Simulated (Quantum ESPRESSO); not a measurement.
Something may be wrong with this Quantum ESPRESSO 7.5 calculation of AgAu.

File pw.in:

```
&CONTROL
  calculation = 'scf'
  prefix = 'pwscf'
  outdir = './tmp'
  pseudo_dir = './pseudo'
  tprnfor = .true.
  tstress = .true.
  disk_io = 'nowf'
/
&SYSTEM
  ibrav = 0
  nat = 2
  ntyp = 2
  ecutwfc = 64
  ecutrho = 515
  nbnd = 22
  occupations = 'smearing'
  smearing = 'fd'
  degauss = 0.00367493
/
&ELECTRONS
  conv_thr = 4d-10
  electron_maxstep = 80
  mixing_beta = 0.5
/
ATOMIC_SPECIES
Au   196.9666 au_pbesol_v1.uspp.F.UPF
Ag   107.8682 ag_pbesol_v1.4.uspp.F.UPF
CELL_PARAMETERS bohr
   2.9351665953    0.0000000000    0.0000000000
  -1.4675832977    2.5419288359    0.0000000000
   0.0000000000    0.0000000000    4.6969050500
ATOMIC_POSITIONS crystal
Au     0.6666666667    0.3333333333    0.0000000000
Ag     0.0000000000    0.0000000000    0.5000000000
K_POINTS automatic
10 10 6 0 0 0
```

Potentials or basis: GBRV 1.5 PBEsol.

Command:

```console
$ OMP_NUM_THREADS=1 mpirun -n 2 pw.x -nk 2 -in pw.in > pw.out
```

pw.out:

```text
This program is part of the open-source Quantum ESPRESSO suite
     for quantum simulation of materials; please cite
         "P. Giannozzi et al., J. Phys.:Condens. Matter 21 395502 (2009);
         "P. Giannozzi et al., J. Phys.:Condens. Matter 29 465901 (2017);
         "P. Giannozzi et al., J. Chem. Phys. 152 154105 (2020);
     in publications or presentations arising from this work. More details at

     Message from routine setup:
     using ibrav=0 with symmetry is DISCOURAGED, use correct ibrav instead

     K-points division:     npool     =       2
     Subspace diagonalization in iterative solution of the eigenvalue problem:
     a serial algorithm will be used

     G-vector sticks info
     --------------------
     sticks:   dense  smooth     PW     G-vecs:    dense   smooth      PW
     Sum         313     151     55                 6873     2429     537

     Using Slab Decomposition

[... 145 lines left out ...]
     estimated scf accuracy    <       4.61370216 Ry
[... 50 lines left out ...]
     iteration #  9     ecut=    64.00 Ry     beta= 0.50
     Davidson diagonalization with overlap
     ethr =  3.95E-11,  avg # of iterations =  2.0

     End of self-consistent calculation

[... 336 lines left out ...]
     the Fermi energy is   129.5254 ev

!    total energy              =    -381.91664264 Ry
     estimated scf accuracy    <          2.1E-10 Ry
     smearing contrib. (-TS)   =      -0.00017262 Ry
     internal energy E=F+TS    =    -381.91647002 Ry

     The total energy is F=E-TS. E is the sum of the following terms:
     one-electron contribution =     213.90179351 Ry
     hartree contribution      =      23.64712775 Ry
     xc contribution           =    -105.01079038 Ry
     ewald contribution        =    -514.45460090 Ry

     convergence has been achieved in   9 iterations

     Forces acting on atoms (cartesian axes, Ry/au):

     atom    1 type  1   force =     0.00000000    0.00000000    0.00000000
     atom    2 type  2   force =     0.00000000    0.00000000    0.00000000

     Total force =     0.000000     Total SCF correction =     0.000000

     Computing stress (Cartesian axis) and pressure

          total   stress  (Ry/bohr**3)                   (kbar)     P=   215408.05
   1.32654928   0.00000000  -0.00000000       195142.14        0.00       -0.00
   0.00000000   1.32654928  -0.00000000            0.00   195142.14       -0.00
  -0.00000000  -0.00000000   1.73984391           -0.00       -0.00   255939.87

=------------------------------------------------------------------------------=
   JOB DONE.
=------------------------------------------------------------------------------=
```

**Question.** Diagnose the run.

**Answer.** The run converged. The input holds a flaw that was put in on purpose: cell typed in angstrom but marked bohr. The program doesn't stop on it, so the numbers can't be trusted though the run ends normally.

The PBEsol single point behind this (2 atoms in its input) took 4.5 s of wall time on 2 MPI ranks of Intel Xeon Platinum 8559C (Emerald Rapids). The host was shared with other jobs, which can slow a run.
